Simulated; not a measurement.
The system is ZnCu.

```
Zn Cu
1.0
     2.94500    0.00000    0.00000
     0.00000    2.94500    0.00000
     0.00000    0.00000    2.94500
Zn Cu
1 1
Direct
  0.50000 0.50000 0.50000
  0.00000 0.00000 0.00000
```

Program: an electronic-structure code. Alike in all runs: potentials or basis all-electron LAPW, scalar-relativistic; no spin polarisation; cell as given; k mesh 9 × 9 × 9; basis error allowed 0.001 eV/atom.

Task: Order these runs on this cell by their pressure, lowest first.
A. level LDA; cutoff (eV) 296; smearing fermi-dirac 0.05 eV
B. level r2SCAN; cutoff (eV) 295; smearing fermi-dirac 0.05 eV
C. level PBE; cutoff (eV) 295; smearing gaussian 0.1 eV
D. level RPBE; cutoff (eV) 295; smearing gaussian 0.02 eV

Result: A (-9.6 GPa), B (-3.2 GPa), C (2.5 GPa), D (6.8 GPa).

Not every run made on this cell is shown here.

Timing: 4 timed runs behind this (inputs of 2 atoms) took 11 to 14 s of wall time each, on one thread of Arm Neoverse V2 or Intel Xeon at 2.7 GHz. The hosts were shared, and the program was a development build.
